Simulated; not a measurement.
Input for the program (plane-wave DFT, PAW):

```yaml
crystal:
  lattice:
    - [0.0, 3.27466728, 3.27466728]
    - [3.27466728, 0.0, 3.27466728]
    - [3.27466728, 3.27466728, 0.0]
  atoms:
    - { symbol: In, position: [0.25, 0.25, 0.25] }
    - { symbol: In, position: [0.75, 0.75, 0.75] }
    - { symbol: Au, position: [0.0, 0.0, 0.0] }
basis:
  ecutwfc: 420
kpoints:
  mp_grid: { grid: [12, 12, 12] }
hamiltonian:
  xc: pbe
scf:
  occupations: { method: gaussian, width: 0.1 }
output:
  forces: true
  stress: true
  eigenvalues: true
```

It can be run as
```bash
dft run input.yaml --threads 1 --pin off --backend cpu --events-out ev --progress --plain --runs-dir out  # memory cap (--max-ram) not shown
```

Level of theory: DFT PBE, scalar-relativistic, plane waves, PAW.

Part of what the program printed, abridged:

```
Pseudopotentials: kind: paw
Pseudopotential: In, paw, valence charge 13, recommended cutoff 420 eV (normal)
Pseudopotential: Au, paw, valence charge 19, recommended cutoff 420 eV (normal)
Functional definition: PBE
Crystal: 3 atoms, lattice volume = 70.231 Å³
Basis set: ecut = 420 eV, 1363 PW (Γ), exchange–correlation on 64×64×64 points (8 copies of the dense FFT grid, shifted against one another)
Bands: 27, of which v1, the nominal top of the filled ones, is band 23 counted from 1 (22 counted from 0)
Symmetry: 48 space group operations
Space group: Fm-3m (ITA 225), of the structure as read, at distance tolerance 4.1e-5 Å
k-points: 72 of 1728
Initial density: superposition of atomic densities (neutral atoms: chi_scale 0, normalization atom), corrected by the library's trained network
Initial wavefunctions: pseudopotential atomic-orbital guess
Functional: x = pbe(κ = 0.804, μ = 0.21951497), c = pbe(β = 0.06672455)
SCF iter   1: F=—  HF=-24345.691545 eV  |F-HF|=—  |Δ(HF+E_count)|=         —  Δρ=1.20e-3  dr2=8.83e-4  ethr=1.77e-3  ⟨swp⟩=6.0  Hψ=7899  notcnv=0
SCF iter   2: F=—  HF=-24345.692691 eV  |F-HF|=—  |Δ(HF+E_count)|=   1.15e-3  Δρ=6.37e-4  dr2=2.20e-4  ethr=1.96e-6  ⟨swp⟩=2.7  Hψ=4559  notcnv=0  defer=2
SCF iter   3: F=—  HF=-24345.692656 eV  |F-HF|=—  |Δ(HF+E_count)|=   3.51e-5  Δρ=2.86e-4  dr2=4.86e-5  ethr=4.88e-7  ⟨swp⟩=2.0  Hψ=3234  notcnv=0  defer=2
SCF iter   4: F=—  HF=-24345.692637 eV  |F-HF|=—  |Δ(HF+E_count)|=   1.95e-5  Δρ=1.06e-4  dr2=7.16e-6  ethr=1.08e-7  ⟨swp⟩=2.0  Hψ=2856  notcnv=0  defer=2
SCF iter   5: F=—  HF=-24345.692635 eV  |F-HF|=—  |Δ(HF+E_count)|=   1.98e-6  Δρ=2.73e-5  dr2=5.02e-7  ethr=1.59e-8  ⟨swp⟩=2.0  Hψ=2945  notcnv=0  defer=2
SCF iter   6: F=-24345.692634 eV  HF=-24345.692634 eV  |F-HF|=3.19e-9  |Δ(HF+E_count)|=   1.08e-7  Δρ=2.88e-6  dr2=6.22e-9  ethr=2.22e-10  ⟨swp⟩=6.9  Hψ=8837  notcnv=0
SCF 1 converged in 6 iterations: F = -24345.692634 eV  dr2 = 6.22e-9
SCF converged after 6 iterations
Free energy (F): -24345.692634 eV
Harris-Foulkes:  -24345.692634 eV  (|F-HF|=3.19e-9)
Internal energy: -24345.685926 eV  (E = F + TS)
E sigma→0 (E₀):  -24345.689280 eV
Entropy (-TS):   -0.006709 eV (-2.236 meV/atom)
Fermi energy:    12.664778 eV
--- Per-component energies (eV) ---
  E_band       = -363.308157
  E_kinetic    = 1090.898863
  E_local      = -4717.788276  (includes V_loc(G=0)·N_el)
  E_nonlocal   = 804.950564
  E_hartree    = 1949.963193
  E_xc         = -660.501760
  E_vxc        = -476.337587  (∫ρ·V_xc dr)
  E_paw        = -18014.165836  (= ΣΔE_a)
  E_vpaw       = -964.959515  (= ΣTr[D̂ρ^β])
  E_aug_tail   = 0.001473  (compensation charges beyond the density's cutoff)
  E_ewald      = -4799.044147
  E_smearing   = -0.006709  (= −TS)
--- Forces (eV/Å), atoms counted from 1 ---
  atom   1  In     0.00000000     0.00000000     0.00000000
  atom   2  In     0.00000000     0.00000000     0.00000000
  atom   3  Au     0.00000000     0.00000000     0.00000000
--- Stress (GPa, compression-positive) ---
        4.046404       0.000000       0.000000
        0.000000       4.046404       0.000000
        0.000000       0.000000       4.046404
  P = ⅓ Tr σ = 4.0464 GPa (40.464 kbar)
--- Band table (eV; the first three rows and the last of 72) ---
  k-point 0: bands = ["-93.7575", "-45.1757", "-45.1757", "-45.1757", "-2.2669", "-2.2669", "-2.1220", "-2.1220", "-2.1220", "-1.8612", "-1.8612", "-1.8612", "-1.6727", "-1.6727", "2.7682", "7.0671", "7.0671", "7.0671", "7.8938", "7.8938", "12.8339", "15.6643", "15.6643", "15.6643", "16.3298", "16.3298", "16.3298"]
  k-point 1: bands = ["-93.7575", "-45.1758", "-45.1757", "-45.1757", "-2.2571", "-2.2571", "-2.1222", "-2.1174", "-2.1174", "-1.8652", "-1.8652", "-1.8628", "-1.6835", "-1.6835", "2.8502", "7.0101", "7.0897", "7.0897", "7.8849", "7.8849", "12.7063", "14.6056", "15.2845", "15.2845", "16.3334", "16.6351", "16.6351"]
  k-point 2: bands = ["-93.7575", "-45.1758", "-45.1758", "-45.1758", "-2.2283", "-2.2283", "-2.1201", "-2.1037", "-2.1037", "-1.8771", "-1.8771", "-1.8697", "-1.7151", "-1.7151", "3.0934", "6.8615", "7.1499", "7.1499", "7.8643", "7.8643", "11.9242", "13.9298", "14.7328", "14.7328", "16.4333", "16.8043", "16.8043"]
  k-point 71: bands = ["-93.7575", "-45.1759", "-45.1759", "-45.1758", "-2.1305", "-2.1305", "-2.1168", "-2.0596", "-1.9755", "-1.9755", "-1.9352", "-1.8864", "-1.8293", "-1.8293", "6.2642", "6.2642", "7.2034", "7.3313", "7.7384", "8.1184", "8.7515", "8.7515", "10.5437", "16.1965", "16.1965", "17.6099", "18.3939"]
```

The calculation finished and met its thresholds.

Spin–orbit coupling is left out, which can shift energies with elements as heavy as these.

The PBE single point behind this (3 atoms in its input) needed 13 s on one thread (processor not recorded). The program was a development build.
